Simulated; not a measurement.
BaAlGeH: distorted cells

These are results of DFT PBE, scalar-relativistic, plane waves, PAW, not measurements.

Settings: cutoff 420 eV, Γ-centred mesh 9×9×6 on the computed 4-atom cell, Gaussian smearing of 0.02 eV; no spin polarisation.

Reference cell:

```
Ba Al Ge H
1.0
     4.34484    0.00000    0.00000
    -2.17242    3.76274    0.00000
     0.00000    0.00000    5.21606
Ba Al Ge H
1 1 1 1
Direct
  0.00000 0.00000 0.00000
  0.66667 0.33333 0.53950
  0.33333 0.66667 0.45510
  0.66667 0.33333 0.87030
```

Each variant moves atoms of this cell by the vectors given, if any (Å), and then applies a symmetric strain (tensor components, Cartesian axes). The reference cell isn't relaxed at this level. Energies are per atom at zero smearing, counted from the lowest variant. Pressure is positive in compression.

1. strain (xx yy zz yz xz xy, %) -0.05 -0.05 5.95 0.00 0.00 0.00; moves: Ba1 (0.000, 0.000, -0.010); Al2 (0.000, 0.000, -0.395); Ge3 (0.000, 0.000, 0.126); H4 (0.000, 0.000, 0.279)
2. strain (xx yy zz yz xz xy, %) 5.23 5.23 -3.77 0.00 0.00 0.00; moves: Ba1 (0.000, 0.000, 0.086); Al2 (0.000, 0.000, 0.153); Ge3 (0.000, 0.000, -0.428); H4 (0.000, 0.000, 0.190)
3. strain (xx yy zz yz xz xy, %) -3.21 -3.21 2.79 0.00 0.00 0.00; moves: Ba1 (0.000, 0.000, -0.150); Al2 (0.000, 0.000, 0.098); Ge3 (0.000, 0.000, -0.031); H4 (0.000, 0.000, 0.083)

| result | ΔE (meV/atom) | P (GPa) | largest force (eV/Å) | gap on mesh (eV) |
| --- | --- | --- | --- | --- |
| A | 69.6 | -0.80 | 0.68 | 0.41 |
| B | 0.0 | 4.30 | 0.81 | 0.68 |
| C | 74.1 | -1.55 | 1.68 | 0.76 |

(1) Which variant gave which result?

Spin-orbit coupling is left out, which matters for the bands of heavy elements. An odd mesh misses points on the zone edge, so a gap read on it can be too wide.

Answers

(1) A is 1, B is 3, C is 2. The pressure falls as the cell grows: from the smallest volume to the largest the variants are 3, 1, 2.

Time and hardware: 3 timed runs behind this (PBE single point; inputs of 4 atoms) took 34 to 50 s of wall time each, on one thread (processor not recorded). Launch command: `dft run input.yaml --threads 1 --pin off --max-ram 1331MiB --backend cpu --events-out ev --progress --plain --runs-dir out`. The program was a development build.
